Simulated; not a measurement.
Run this with the program, Python API and show what comes out.

`plan_luinni4.py`:
```python
# -*- coding: utf-8 -*-
"""Dry run for LuInNi4: grids, bands and k-points."""

import dft as az
from pymatgen.core import Lattice, Structure
from pymatgen.io.ase import AseAtomsAdaptor

pmg_structure = Structure(
    Lattice([(0.0, 3.458506, 3.458506), (3.458506, 0.0, 3.458506), (3.458506, 3.458506, 0.0)]),
    ["Lu", "In", "Ni", "Ni", "Ni", "Ni"],
    [
        (0.5, 0.5, 0.5),
        (0.75, 0.75, 0.75),
        (0.627272, 0.124243, 0.124243),
        (0.124243, 0.124243, 0.124243),
        (0.124243, 0.124243, 0.627272),
        (0.124243, 0.627272, 0.124243),
    ],
)
system = az.Crystal.from_ase(AseAtomsAdaptor.get_atoms(pmg_structure)).moments(Ni=1.0)

base = (
    system.calculation()
    .kpoints(5, 5, 5)
    .functional("lda")
    .basis(19 * az.Ha)
    .occupations("fermi_dirac", width=0.1)
    .spin(az.SpinTreatment.COLLINEAR)
)
session = base.session()
print("features:", ", ".join(session.active_features))
print("SCF threshold (eV):", session.dr2_threshold)
planned = session.plan(dry_run=True)
told = planned.describe()
for name in ("ecut_ev", "ecutrho_ev", "n_bands", "nominal_top_band", "n_pw_range", "fft_dense", "fft_smooth", "n_sym_ops", "cell_volume_ang3"):
    print(f"{name:18s} {told[name]}")
for notice in planned.prep()["deck_notices"]:
    print("resolved:", notice["kind"])
```

```console
$ python plan_luinni4.py
DeckWarning: the atoms were moved onto the symmetric positions of the space group found under crystal.symmetry.tolerance 1.0e-5 (fractional; no operation is sought that the atoms, as they stand in a [...]
features: AnyPaw, Paw, LdaXc, FractionalOccupations, CollinearSpin
SCF threshold (eV): 1e-07
ecut_ev            517.016338673772
ecutrho_ev         2068.065354695088
n_bands            69
nominal_top_band   55
n_pw_range         [2199, 2229]
fft_dense          [40, 40, 40]
fft_smooth         [40, 40, 40]
n_sym_ops          24
cell_volume_ang3   82.73620490799803
resolved: structure_snapped_to_symmetry
resolved: cutoff_auto_derived
resolved: n_bands_auto_derived
resolved: mixing_algorithm_auto_resolved
resolved: check_enabled
```
(Warnings from the package without file and line, shortened.)

The structure comes from a database and needn't be a stable phase.

(A comment or docstring line of the script was reworded after the run, the code is as it ran.)

Cost: the run behind this (6 atoms in its input) took 1.8 s of wall time on one thread of Arm Neoverse N1. The host was shared with other jobs. The program was a development build.
